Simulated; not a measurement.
**What moves the field gradients of NaMgH4SO6F?**

Cell of run 1: a Materials Project structure (computed, not necessarily an observed phase).

```cif
data_structure
_symmetry_space_group_name_H-M 'P 1'
_symmetry_Int_Tables_number 1
_cell_length_a 5.7527
_cell_length_b 7.2647
_cell_length_c 7.2725
_cell_angle_alpha 90.000
_cell_angle_beta 112.446
_cell_angle_gamma 90.000
_cell_volume 280.90
loop_
_atom_site_label
_atom_site_type_symbol
_atom_site_fract_x
_atom_site_fract_y
_atom_site_fract_z
_atom_site_occupancy
Na1 Na 0.36462 0.25000 0.80102 1
Na2 Na 0.63538 0.75000 0.19898 1
Mg3 Mg 0.00000 0.00000 0.00000 1
Mg4 Mg 0.00000 0.50000 0.00000 1
H5 H 0.57121 0.56835 0.69873 1
H6 H 0.57121 0.93165 0.69873 1
H7 H 0.70537 0.09539 0.63339 1
H8 H 0.70537 0.40461 0.63339 1
H9 H 0.29463 0.59539 0.36661 1
H10 H 0.29463 0.90461 0.36661 1
H11 H 0.42879 0.06835 0.30127 1
H12 H 0.42879 0.43165 0.30127 1
S13 S 0.14542 0.75000 0.69100 1
S14 S 0.85458 0.25000 0.30900 1
O15 O 0.19700 0.58275 0.82122 1
O16 O 0.19700 0.91725 0.82122 1
O17 O 0.67163 0.04540 0.74683 1
O18 O 0.67163 0.45460 0.74683 1
O19 O 0.33609 0.75000 0.59193 1
O20 O 0.11064 0.25000 0.45931 1
O21 O 0.88936 0.75000 0.54069 1
O22 O 0.66391 0.25000 0.40807 1
O23 O 0.32837 0.95460 0.25317 1
O24 O 0.32837 0.54540 0.25317 1
O25 O 0.80300 0.08275 0.17878 1
O26 O 0.80300 0.41725 0.17878 1
F27 F 0.11777 0.25000 0.97877 1
F28 F 0.88223 0.75000 0.02123 1
```

Sites (sets of like atoms) are named by element and the number of their first atom in this list.

All runs are DFT with the program (plane waves and PAW, scalar-relativistic unless spin–orbit coupling is named, Γ-centred meshes, Fermi–Dirac smearing where given) in this cell.

Run 1: PBE, atoms as given; 420 eV, 4×3×3 k-points, smearing 0.02 eV.
Run 2: r2SCAN, atoms as given; 500 eV, 4×3×3 k-points, smearing 0.02 eV.
Run 3: PBE, gradients read without the response of the cores, atoms as given; 420 eV, 4×3×3 k-points, smearing 0.02 eV.

| run | O15 V_zz (η) | O19 V_zz (η) | O20 V_zz (η) |
| --- | --- | --- | --- |
| 1 | 13.83 (0.15) | 13.53 (0.04) | 13.02 (0.05) |
| 2 | ? | ? | ? |
| 3 | 14.24 (0.15) | 13.92 (0.04) | 13.42 (0.05) |

V_zz in 10²¹ V/m²; 3 of the 10 sets of like atoms are followed.

Problem. Estimate the row of run 2.

Solution. O15: 14.27 (0.14); O19: 14.07 (0.03); O20: 13.42 (0.05). It lies nearest to run 3, from whose tensors on these sites it differs by 0.17 at most (largest principal value of the difference, on O19). Taken one at a time, the functional (r2SCAN with its higher cutoff) moves the tensors on these sites by up to 0.54 (largest principal value of the change, on O19), the response of the cores by 0.41 (O15).

In runs 1, 2, 3 the atoms aren't at the calculated equilibrium (largest force 0.32, 0.63, 0.32 eV/Å).

Cost: 3 timed runs behind this (inputs of 28 atoms) needed 37 to 73 s of wall time each, on one thread of Arm Neoverse V2. Launch command: `dft run input.yaml --threads 1 --pin off --max-ram 2560MiB --backend cpu --events-out ev --progress --plain --runs-dir out`. The hosts were shared, and the program was a development build.
